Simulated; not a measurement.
**ThNi2B2C: relax at fixed volume, PBE, starting moments under 0.1 μB (computed with an electronic-structure code, plane waves, PAW)**

```cif
data_structure
_symmetry_space_group_name_H-M 'P 1'
_symmetry_Int_Tables_number 1
_cell_length_a 5.7077
_cell_length_b 5.7077
_cell_length_c 5.7077
_cell_angle_alpha 142.196
_cell_angle_beta 142.196
_cell_angle_gamma 54.533
_cell_volume 69.38
loop_
_atom_site_label
_atom_site_type_symbol
_atom_site_fract_x
_atom_site_fract_y
_atom_site_fract_z
_atom_site_occupancy
B1 B 0.14903 0.14903 0.00000 1
B2 B 0.85097 0.85097 0.00000 1
C1 C 0.00000 0.00000 0.00000 1
Ni1 Ni 0.75000 0.25000 0.50000 1
Ni2 Ni 0.25000 0.75000 0.50000 1
Th1 Th 0.50000 0.50000 0.00000 1
```

Run with:

```bash
dft run input.yaml --threads 8 --pin off --max-ram 12288MiB --backend cpu --events-out ev --progress --plain --runs-dir out
```

input.yaml:

```yaml
crystal:
  lattice:
    - [-1.849012777, 1.849012777, 5.0735121885]
    - [1.849012777, -1.849012777, 5.0735121885]
    - [1.849012777, 1.849012777, -5.0735121885]
  atoms:
    - { symbol: B, position: [0.1490279394, 0.1490279394, 0.0] }
    - { symbol: B, position: [0.8509720606, 0.8509720606, 0.0] }
    - { symbol: C, position: [0.0, 0.0, 0.0] }
    - { symbol: Ni, position: [0.75, 0.25, 0.5], spin: 0.05 }
    - { symbol: Ni, position: [0.25, 0.75, 0.5], spin: -0.05 }
    - { symbol: Th, position: [0.5, 0.5, 0.0] }
basis:
  ecutwfc: 420
  ecutrho_ratio: 4
kpoints:
  mp_grid: { grid: [10, 10, 10] }
hamiltonian:
  xc: pbe
scf:
  occupations: { method: gaussian, width: 0.05 }
  lower_state_search: "off"
output:
  forces: true
  stress: true
  eigenvalues: true
  populations: true
magnetization:
  spin_polarized: true
relax:
  f_tol: 0.01
  max_steps: 40
  cell: { stress_tol: 0.1, fix: [volume] }
checkpoint:
  read: start.run
  write: ck
  compress: false
  write_wavefunctions: false
  write_every: 100000
```

start.run holds the converged state of an earlier run of the same cell (PBE, starting moments under 0.1 μB, 8×8×8 mesh).

Output (shortened):

```
Th: projections on atomic orbitals take those of the free atom [Xe 4f14 5d10] 5f0 6s2 6p6 6d2 7s2, of charge +0.00 (hamiltonian.pseudopotentials.projection_atoms); the dataset's partial waves leave at most 9.8e-5 of an orbital's norm unspanned inside its sphere
Engine: dft, aarch64-unknown-linux-gnu
Crystal: 6 atoms, lattice volume = 69.382 Å³
Basis set: ecut = 420 eV, 1341 PW (Γ), FFT grids on a1+a3, a2+a3, a3, exchange–correlation on 50×50×80 points (8 copies of the dense FFT grid, shifted against one another)
Symmetry: 8 space group operations
Space group: I-4m2 (ITA 119), of the structure as read, at distance tolerance 4.1e-5 Å
Magnetic group: BNS 139.538 (UNI 1198), of the structure as read, at distance tolerance 4.1e-5 Å
k-points: 102 of 1000 (time reversal used)
[…]
  atom   4  Ni     0.00000000     0.00000000     0.00000000
  atom   5  Ni    -0.00000000     0.00000000     0.00000000
  atom   6  Th    -0.00000000    -0.00000000     0.00000000
--- Stress (GPa, compression-positive) ---
       -0.063603       0.000000      -0.000000
        0.000000      -0.063603      -0.000000
       -0.000000      -0.000000      -0.046111
  P = ⅓ Tr σ = -0.0578 GPa (-0.578 kbar)
--- Relaxed structure (3 steps of the walk, 3 accepted, 1 SCFs on fresh bases) ---
  F+E_penalty+E_count = -25478.86243109 eV   max|allowed force component| = 1.655e-3 eV/Å   (the final SCF, on the basis selected at the relaxed cell)
  cell:  # Å, volume = 69.3823 Å³
    - [-1.8529811330040604, 1.8529811330040604, 5.051804527068289]
    - [1.8529811330040604, -1.8529811330040604, 5.051804527068289]
    - [1.8529811330040604, 1.8529811330040604, -5.051804527068289]
  atoms:
    - { symbol: B, position: [0.1491573499147129, 0.1491573499147129, 2.9843101040931955e-34] }
    - { symbol: B, position: [0.8508426500852871, 0.8508426500852871, 9.60743728521823e-34] }
    - { symbol: C, position: [-1.7808212079445296e-21, -1.7808212079444807e-21, 5.187651498153962e-35] }
    - { symbol: Ni, position: [0.75, 0.25000000000000006, 0.5] }
    - { symbol: Ni, position: [0.25000000000000006, 0.75, 0.5] }
    - { symbol: Th, position: [0.5, 0.5, 7.38629769583631e-34] }
--- Löwdin populations: 6 sites ---
  site symbol       q [e]    m [muB]
     0      B      3.5775     0.0000
     1      B      3.5775     0.0000
     2      C      4.3403     0.0000
     3     Ni     17.3202    -0.0000
     4     Ni     17.3202    -0.0000
     5     Th     11.5841     0.0000
  spilling = 0.004832 (of n_electrons = 58.000000)
```

In short: gap on the mesh zero (metallic on this mesh); pressure -0.1 GPa; final cell a = 5.691 Å, b = 5.691 Å, c = 5.691 Å, α = 142.00°, β = 142.00°, γ = 54.83°.

Time: 25 s on 8 threads of Arm Neoverse V2 (shared host), peak memory 0.78 GiB, from a saved state.

Caveats: its cell was relaxed in this study with PBE, without a dispersion term; spin–orbit coupling is left out; starting moments were lost; the run went on from an earlier run's state, and no lower one was sought; the structure was taken from the Materials Project database, whose cells are computed, and wasn't matched to a measured crystal.
